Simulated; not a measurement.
Crystal: CuO (Tenorite).

```
Cu O
1.0
     2.34185   -1.71130    0.00000
     2.34185    1.71130    0.00000
    -0.85003    0.00000    5.05787
Cu O
2 2
Direct
  0.50000 0.00000 0.50000
  0.00000 0.50000 0.00000
  0.41840 0.58160 0.75000
  0.58160 0.41840 0.25000
```

| Quantity | Value |
| --- | --- |
| Program | unnamed code |
| Task | relaxation of cell and atoms |
| Functional | HSE06 |
| Potentials or basis | built-in PAW |
| Cutoff | 420 eV (not typed: the program's choice for these potentials) |
| k mesh | 5 × 5 × 3 |
| Occupations | fermi-dirac, width 0.05 eV |
| Spin | no spin polarisation |

At the start: volume 10.13 Å³/atom.

Question: How do energy, volume and symmetry change on relaxing?

Answer: It ends after 25 steps and the volume is 10.84 Å³/atom (+6.9 %); space group P4_2/mmc (No. 131, to 0.05 Å).

The path:
| step | energy change (eV) | largest force (eV/Å) | volume (Å³) |
| --- | --- | --- | --- |
| 1 | 0.0000 | 0.2792 | 40.54 |
| 2 | -0.0121 | 0.2335 | 40.92 |
| 3 | -0.0338 | 0.1697 | 41.30 |
| 4 | -0.0387 | 0.1043 | 42.93 |
| 5 | -0.0496 | 0.0391 | 42.29 |
| 6 | -0.0521 | 0.0022 | 42.38 |
| 7 | -0.0522 | 0.0009 | 42.40 |
| 8 | -0.0522 | 0.0026 | 42.44 |
| 9 | -0.0523 | 0.0005 | 42.43 |
| 10 | -0.0771 | 0.0034 | 42.43 |
| 11 | -0.0847 | 0.0153 | 42.92 |
| 12 | -0.0897 | 0.0106 | 43.15 |
| 13 | -0.0900 | 0.0055 | 43.14 |
| 14 | -0.0900 | 0.0001 | 43.13 |
| 15 | -0.0983 | 0.0013 | 43.13 |
| 16 | -0.1004 | 0.0077 | 43.25 |
| 17 | -0.1007 | 0.0026 | 43.33 |
| 18 | -0.1008 | 0.0016 | 43.30 |
| 19 | -0.1007 | 0.0002 | 43.32 |
| 20 | -0.1027 | 0.0006 | 43.32 |
| 21 | -0.1030 | 0.0017 | 43.33 |
| 22 | -0.1030 | 0.0004 | 43.35 |
| 23 | -0.1031 | 0.0007 | 43.35 |
| 24 | -0.1031 | 0.0000 | 43.35 |
| 25 | -0.1032 | 0.0000 | 43.35 |

Final structure:
```cif
data_structure
_symmetry_space_group_name_H-M 'P 1'
_symmetry_Int_Tables_number 1
_cell_length_a 2.9070
_cell_length_b 2.9070
_cell_length_c 5.1299
_cell_angle_alpha 90.040
_cell_angle_beta 90.040
_cell_angle_gamma 89.679
_cell_volume 43.35
loop_
_atom_site_label
_atom_site_type_symbol
_atom_site_fract_x
_atom_site_fract_y
_atom_site_fract_z
_atom_site_occupancy
Cu1 Cu 0.50000 0.00000 0.50000 1
Cu2 Cu 0.00000 0.50000 0.00000 1
O1 O 0.49971 0.50029 0.75000 1
O2 O 0.50029 0.49971 0.25000 1
```

Caveat: the k mesh is coarse (spacing up to 0.46 Å⁻¹), so the values aren't converged, least of all with exact exchange; the plane-wave basis is chosen anew once the cell has moved, so the energies of steps on either side of that aren't comparable; the pressure holds a Pulay correction of +0.6 GPa for the finite cutoff; the run has no spin polarisation; the PAW data sets come from PBE, with cores solved anew for the run's functional, which leaves a small shift of forces and pressure.

Timing: the HSE06 cell relaxation behind this (4 atoms in its input) took 9.1 min (wall time) on 2 threads of Arm Neoverse V1, with a peak memory of 1 GiB. Command: `dft run input.yaml --threads 2 --pin off --max-ram 5632MiB --backend cpu --events-out ev --progress --plain --runs-dir out`. The host was shared, and the program was a development build.
